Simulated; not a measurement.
# Ti3Be: a fit and a missing row

Ti3Be, I4/mmm, a = 3.850 Å, c = 8.081 Å. The structure is a Materials Project entry; whether it is the stable form wasn't checked. The program: PBE, PAW, 420 eV, Γ-centred 16×16×16 mesh on 4 atoms, Gaussian smearing 0.10 eV; no spin polarisation. Shape and atoms are relaxed at each volume; pressure is positive in compression.

```
V (Å³/atom) P (GPa)
     13.178    17.39
     13.627    12.10
     14.077     7.50
     14.526     3.49
     14.975    -0.02
     15.424    -3.09
     15.874        ?
     16.473    -8.81
```

Task: Take V0 = 14.975 Å³/atom, count pressures from its P0 = -0.02 GPa, fit the third-order Birch–Murnaghan form to the other rows, and predict the missing pressure.

Result: With the Eulerian strain f = ½[(V0/V)^(2/3) − 1] and y = (P − P0)/[3f(1 + 2f)^(5/2)], the form is the line y = B0 + 1.5 B0 (B0′ − 4) f. Rows (f, y): 0.04448, 105.4; 0.03245, 106.4; 0.02104, 107.5; 0.01025, 108.5; -0.00975, 110.3; -0.03079, 111.5. Means f = 0.01128, y = 108.27; Σ(Δf)² = 0.003859, ΣΔfΔy = -0.3212; the slope is their ratio. y = 109.2 − 83.24 f GPa, so B0 = 109.2 GPa and B0′ = 4 + 2 × (-83.24)/(3 × 109.2) = 3.49. At V = 15.874, f = -0.01906, y = 110.79 and P = -5.77 GPa. The run gave -5.76 GPa, so the fit is 0.01 GPa too low, within the rms miss on the fitted rows (0.01 GPa).

Cost: 8 runs of about 20 core-minutes in all, on Arm Neoverse N1 (shared hosts).